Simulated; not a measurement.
# Ge (Cmmm): a series of runs

The runs below take Ge through single point, equation of state, with PBEsol.

All numbers are computed with an electronic-structure code; they aren't measurements. Logs are shortened: lines on timing, memory, paths and dates and some standing lists are left out, and cuts for length are marked.

**1. Starting point**

Symmetry: Cmmm, No. 65, orthorhombic system. The conventional cell has a = 2.794 Å, b = 5.201 Å, c = 2.698 Å, α = 90.00°, β = 90.00°, γ = 90.00°. Ge (site symmetry mmm) is surrounded by 8 Ge at 2.70 to 2.95 Å.

This isn't the form of Ge at room conditions, which is diamond.

**2. Single point, PBEsol, 18.43 Å³/atom (volume scaled by 0.94)**

input.yaml reads:

```yaml
crystal:
  lattice:
    - [1.3686277522, -2.5474293491, 0.0]
    - [1.3686277522, 2.5474293491, 0.0]
    - [0.0, 0.0, 2.6431496057]
  atoms:
    - { symbol: Ge, position: [0.5, 0.5, 0.0] }
hamiltonian:
  xc: pbesol
  pseudopotentials: { kind: paw }
kpoints:
  mp_grid: { grid: [11, 11, 10] }
scf:
  occupations: { method: fermi_dirac, width: 0.05 }
output:
  forces: true
  stress: true
  eigenvalues: true
```

Potentials or basis: built-in PAW.

Launch:

```bash
> dft run input.yaml --threads 2 --pin off --max-ram 5632MiB --backend cpu --events-out ev --progress --plain --runs-dir out
```

Log:

```text
Warning: RAYON_NUM_THREADS=2 ignored (pool sized by the plan → 2); use --threads N
Engine: dft, x86_64-unknown-linux-gnu
Pseudopotentials: kind: paw
Pseudopotential: Ge, paw, valence charge 14, recommended cutoff 420 eV (normal), Ge.paw
Functional definition: PBEsol
  exchange = pbesol_x
  correlation = pbesol_c
Crystal: 1 atoms, lattice volume = 18.431 Å³
Basis set: ecut = 420 eV, 365 PW (Γ), exchange–correlation on 40×40×36 points (8 copies of the dense FFT grid, shifted against one another)
Bands: 11, of which v1, the nominal top of the filled ones, is band 7 counted from 1 (6 counted from 0)
Symmetry: 8 space group operations
Space group: Cmmm (ITA 65), of the structure as read, at distance tolerance 2.6e-5 Å
k-points: 216 of 1210
Non-local potential: Ge, projectors of the file, l = 0: 2, l = 1: 2, l = 2: 3, l = 3: 1
PAW form: soft (Blöchl's): semilocal exchange-correlation on the pseudo side does not see the compensation charge
PAW frozen core: Ge, regenerated for the run's functional, and the local potential with it (the file was generated under x = pbe(κ = 0.804, μ = 0.2195149727645171), c = pbe(β = 0.06672455060314922))
PAW one-centre angular grid: Ge, 590 points (default); XC on 64 Gauss nodes
Initial density: superposition of atomic densities (neutral atoms: chi_scale 0, normalization atom), corrected by the library's trained network
Initial wavefunctions: pseudopotential atomic-orbital guess
Functional: x = pbesol(κ = 0.804, μ = 0.12345679012345678), c = pbesol(β = 0.046)
SCF iter   1: F=—  HF=-4253.311363 eV  |F-HF|=—  |Δ(HF+E_count)|=         —  Δρ=2.37e-3  dr2=5.98e-4  ethr=1.77e-3  ⟨swp⟩=5.7  Hψ=13774  notcnv=0
preconditioner: auto → none  [metal: Δε(μ)=0.054 eV  Ē_g=27.255 eV  σ=0.050 eV  W_gap=0.26  n_scr=8 (ndim 8)  ℏωp=32.4 eV  f_vac=0.000  D(μ)=0.42/eV (n_scr^D=0)  sad-step TF]
SCF iter   2: F=—  HF=-4253.310897 eV  |F-HF|=—  |Δ(HF+E_count)|=   4.66e-4  Δρ=1.17e-3  dr2=2.13e-4  ethr=4.27e-6  ⟨swp⟩=2.0  Hψ=5369  notcnv=0
SCF iter   3: F=—  HF=-4253.310865 eV  |F-HF|=—  |Δ(HF+E_count)|=   3.19e-5  Δρ=4.00e-4  dr2=1.99e-5  ethr=1.52e-6  ⟨swp⟩=1.0  Hψ=2351  notcnv=0
SCF iter   4: F=—  HF=-4253.310870 eV  |F-HF|=—  |Δ(HF+E_count)|=   4.60e-6  Δρ=4.03e-5  dr2=1.50e-7  ethr=1.42e-7  ⟨swp⟩=1.4  Hψ=2504  notcnv=0
iter 5 did not close the SCF: its close was put off for the readings that it lacked (scf_convergence_deferred on its scf_iter line)
SCF iter   5: F=-4253.310870 eV  HF=-4253.310870 eV  |F-HF|=4.07e-10  |Δ(HF+E_count)|=   8.64e-8  Δρ=3.88e-6  dr2=1.12e-9  ethr=1.07e-9  ⟨swp⟩=2.2  Hψ=3277  notcnv=0
SCF iter   6: F=-4253.310870 eV  HF=-4253.310870 eV  |F-HF|=1.55e-11  |Δ(HF+E_count)|=  8.41e-10  Δρ=7.93e-7  dr2=4.32e-11  ethr=8.00e-12  ⟨swp⟩=1.2  Hψ=7386  notcnv=0
SCF 1 converged in 6 iterations: F = -4253.310870 eV  dr2 = 4.32e-11
SCF converged after 6 iterations
Free energy (F): -4253.310870 eV
Harris-Foulkes:  -4253.310870 eV  (|F-HF|=1.55e-11)
Internal energy: -4253.307215 eV  (E = F + TS)
E sigma→0 (E₀):  -4253.309043 eV
Entropy (-TS):   -0.003655 eV (-3.655 meV/atom)
Fermi energy:    11.113744 eV
--- Per-component energies (eV) ---
  E_band       = -111.598107
  E_kinetic    = 111.157597
  E_local      = -2140.943257  (includes V_loc(G=0)·N_el)
  E_nonlocal   = 417.937450
  E_hartree    = 937.133125
  E_xc         = -75.299488
  E_vxc        = -65.088245  (∫ρ·V_xc dr)
  E_paw        = -1976.772538  (= ΣΔE_a)
  E_vpaw       = -308.927840  (= ΣTr[D̂ρ^β])
  E_aug_tail   = 0.000305  (compensation charges beyond the density's cutoff)
  E_ewald      = -1527.438345
  E_core_change = 0.917936  (= ΣΔE_core)
  E_smearing   = -0.003655  (= −TS)
  E_closure    = 0.000000  (closes the sum)
  Σ components = -4253.310870   (vs F -4253.310870, Δ=0.00e0)
--- Forces (eV/Å), atoms counted from 1 ---
  atom   1  Ge    -0.00000000     0.00000000     0.00000000
  max |Σ_I F_I| component: 6.31e-30 eV/Å
--- Stress (GPa, compression-positive) ---
        1.701379       0.000000       0.000000
        0.000000      -1.830525       0.000000
        0.000000       0.000000       0.337496
  P = ⅓ Tr σ = 0.0695 GPa (0.695 kbar)
--- Band table (eV; the first three rows and the last of 216) ---
  k-point 0: bands = ["-13.6112", "-13.5380", "-13.4777", "-13.3556", "-13.3343", "-2.2338", "18.1428", "18.7207", "20.3384", "21.5276", "23.9746"]
  k-point 1: bands = ["-13.5892", "-13.5364", "-13.4766", "-13.3634", "-13.3418", "-2.0258", "15.5899", "18.9235", "20.5424", "23.5446", "24.6891"]
  k-point 2: bands = ["-13.5405", "-13.5235", "-13.4739", "-13.3839", "-13.3615", "-1.4042", "12.1508", "19.5093", "21.1316", "24.4135", "26.4266"]
  k-point 215: bands = ["-13.5537", "-13.5157", "-13.4264", "-13.3698", "-13.2759", "6.2915", "8.5870", "9.0898", "14.4806", "19.8027", "25.1297"]
```

Run time: 3.3 s. Hardware: 2 threads of Intel Xeon at 2.50GHz (Skylake/Cascade Lake), shared host; peak memory 0.34 GiB.

Results:

| Item | Value |
| --- | --- |
| Free energy | -4253.3109 eV |
| Pressure | 0.1 GPa |
| Band gap on the k mesh | none (metal or under the smearing width) |

Caveat: the PAW data sets come from PBE, with cores solved anew for the run's functional, which leaves a small shift of forces and pressure.

**3. Single point, PBEsol, 18.82 Å³/atom (volume scaled by 0.96)**

input.yaml, as its differences from that of step 2:

```diff
@@ -2,5 +2,5 @@
   lattice:
-    - [1.3686277522, -2.5474293491, 0.0]
-    - [1.3686277522, 2.5474293491, 0.0]
-    - [0.0, 0.0, 2.6431496057]
+    - [1.3782662934, -2.5653695835, 0.0]
+    - [1.3782662934, 2.5653695835, 0.0]
+    - [0.0, 0.0, 2.6617639486]
   atoms:
@@ -18 +18,5 @@
   eigenvalues: true
+  write_density: true
+  write_potential: true
+  elf: true
+  volumetric_format: npy
```

Potentials or basis: built-in PAW.

Launch:

```bash
> dft run input.yaml --threads 2 --pin off --max-ram 5632MiB --backend cpu --events-out ev --progress --plain --runs-dir out
```

Run time: 4.5 s. Hardware: 2 threads of Intel Xeon at 2.50GHz (Skylake/Cascade Lake), shared host; peak memory 0.35 GiB.

Results (log left out):

- Free energy: -4253.3091 eV
- Pressure: -1.5 GPa
- Band gap on the k mesh: none (metal or under the smearing width)

Caveat: the PAW data sets come from PBE, with cores solved anew for the run's functional, which leaves a small shift of forces and pressure.

**4. Single point, PBEsol, 19.21 Å³/atom (volume scaled by 0.98)**

input.yaml reads:

```yaml
crystal:
  lattice:
    - [1.3877718785, -2.5830623466, 0.0]
    - [1.3877718785, 2.5830623466, 0.0]
    - [0.0, 0.0, 2.6801215215]
  atoms:
    - { symbol: Ge, position: [0.5, 0.5, 0.0] }
hamiltonian:
  xc: pbesol
  pseudopotentials: { kind: paw }
kpoints:
  mp_grid: { grid: [11, 11, 10] }
scf:
  occupations: { method: fermi_dirac, width: 0.05 }
output:
  forces: true
  stress: true
  eigenvalues: true
```

Launch:

```bash
> dft run input.yaml --threads 2 --pin off --max-ram 5632MiB --backend cpu --events-out ev --progress --plain --runs-dir out
```

Run time: 3.3 s. Hardware: 2 threads of Intel Xeon at 2.50GHz (Skylake/Cascade Lake), shared host; peak memory 0.35 GiB.

The run converged. Its results:

```yaml
Free_energy: -4253.3038 eV
Pressure: -2.8 GPa
Band_gap_on_the_k_mesh: none (metal or under the smearing width)
```

Caveat: the PAW data sets come from PBE, with cores solved anew for the run's functional, which leaves a small shift of forces and pressure.

**5. Single point, PBEsol, 19.61 Å³/atom**

input.yaml, as its differences from that of step 4:

```diff
@@ -2,5 +2,5 @@
   lattice:
-    - [1.3877718785, -2.5830623466, 0.0]
-    - [1.3877718785, 2.5830623466, 0.0]
-    - [0.0, 0.0, 2.6801215215]
+    - [1.397149, -2.600516, 0.0]
+    - [1.397149, 2.600516, 0.0]
+    - [0.0, 0.0, 2.698231]
   atoms:
```

Launch:

```bash
> dft run input.yaml --threads 2 --pin off --max-ram 5632MiB --backend cpu --events-out ev --progress --plain --runs-dir out
```

It took 4 s on 2 threads of Intel Xeon at 2.50GHz (Skylake/Cascade Lake), shared host; peak memory 0.35 GiB.

It converged, with:

```yaml
Free_energy: -4253.2953 eV
Pressure: -4.1 GPa
Band_gap_on_the_k_mesh: none (metal or under the smearing width)
```

Caveat: the PAW data sets come from PBE, with cores solved anew for the run's functional, which leaves a small shift of forces and pressure.

**6. Single point, PBEsol, 20.00 Å³/atom (volume scaled by 1.02)**

input.yaml, as its differences from that of step 5:

```diff
@@ -2,5 +2,5 @@
   lattice:
-    - [1.397149, -2.600516, 0.0]
-    - [1.397149, 2.600516, 0.0]
-    - [0.0, 0.0, 2.698231]
+    - [1.406401912, -2.6177384622, 0.0]
+    - [1.406401912, 2.6177384622, 0.0]
+    - [0.0, 0.0, 2.7161006002]
   atoms:
```

Potentials or basis: built-in PAW.

Launch:

```bash
> dft run input.yaml --threads 2 --pin off --max-ram 5632MiB --backend cpu --events-out ev --progress --plain --runs-dir out
```

It took 5.1 s on 2 threads of Intel Xeon at 2.50GHz (Skylake/Cascade Lake), shared host; peak memory 0.35 GiB.

Results (log left out):

```yaml
Free_energy: -4253.2840 eV
Pressure: -5.1 GPa
Band_gap_on_the_k_mesh: none (metal or under the smearing width)
```

Caveat: the PAW data sets come from PBE, with cores solved anew for the run's functional, which leaves a small shift of forces and pressure.

**7. Single point, PBEsol, 20.39 Å³/atom (volume scaled by 1.04)**

input.yaml, as its differences from that of step 6:

```diff
@@ -2,5 +2,5 @@
   lattice:
-    - [1.406401912, -2.6177384622, 0.0]
-    - [1.406401912, 2.6177384622, 0.0]
-    - [0.0, 0.0, 2.7161006002]
+    - [1.4155346479, -2.6347372402, 0.0]
+    - [1.4155346479, 2.6347372402, 0.0]
+    - [0.0, 0.0, 2.7337381113]
   atoms:
@@ -18 +18,5 @@
   eigenvalues: true
+  write_density: true
+  write_potential: true
+  elf: true
+  volumetric_format: npy
```

Launch:

```bash
> dft run input.yaml --threads 2 --pin off --max-ram 5632MiB --backend cpu --events-out ev --progress --plain --runs-dir out
```

Wall time 6.4 s (2 threads of Intel Xeon at 2.50GHz (Skylake/Cascade Lake), shared host); peak memory 0.36 GiB.

It converged, with:

| Property | Result |
| --- | --- |
| Free energy | -4253.2702 eV |
| Pressure | -6.1 GPa |
| Band gap on the k mesh | none (metal or under the smearing width) |

Caveat: the PAW data sets come from PBE, with cores solved anew for the run's functional, which leaves a small shift of forces and pressure.

**8. Single point, PBEsol, 20.78 Å³/atom (volume scaled by 1.06)**

input.yaml reads:

```yaml
crystal:
  lattice:
    - [1.4245510352, -2.6515194585, 0.0]
    - [1.4245510352, 2.6515194585, 0.0]
    - [0.0, 0.0, 2.7511509255]
  atoms:
    - { symbol: Ge, position: [0.5, 0.5, 0.0] }
hamiltonian:
  xc: pbesol
  pseudopotentials: { kind: paw }
kpoints:
  mp_grid: { grid: [11, 11, 10] }
scf:
  occupations: { method: fermi_dirac, width: 0.05 }
output:
  forces: true
  stress: true
  eigenvalues: true
```

Launch:

```bash
> dft run input.yaml --threads 2 --pin off --max-ram 5632MiB --backend cpu --events-out ev --progress --plain --runs-dir out
```

Wall time 4.6 s (2 threads of Intel Xeon at 2.50GHz (Skylake/Cascade Lake), shared host); peak memory 0.35 GiB.

The run converged. Its results:

- Free energy: -4253.2542 eV
- Pressure: -7.0 GPa
- Band gap on the k mesh: none (metal or under the smearing width)

Caveat: the PAW data sets come from PBE, with cores solved anew for the run's functional, which leaves a small shift of forces and pressure.

**9. Equation of state, PBEsol**

Potentials or basis: built-in PAW.

This step only gathers the single runs of the series.

What came out:

```yaml
Equilibrium_volume: "18.45 Å³/atom (rough: see the caveat)"
Bulk_modulus_at_fixed_shape_and_positions: 76 GPa (rough)
```

Energy against volume, from the lowest point:
```csv
volume (Å³/atom),energy (meV/atom)
18.431,0.00
18.823,1.75
19.215,7.07
19.607,15.54
19.999,26.83
20.391,40.63
20.783,56.64
```

Caveat: the minimum lies near or beyond the end of the volumes run; the cell was scaled at fixed shape and fractional positions, which overstates the stiffness of a crystal with free parameters, most of all of layers and chains.
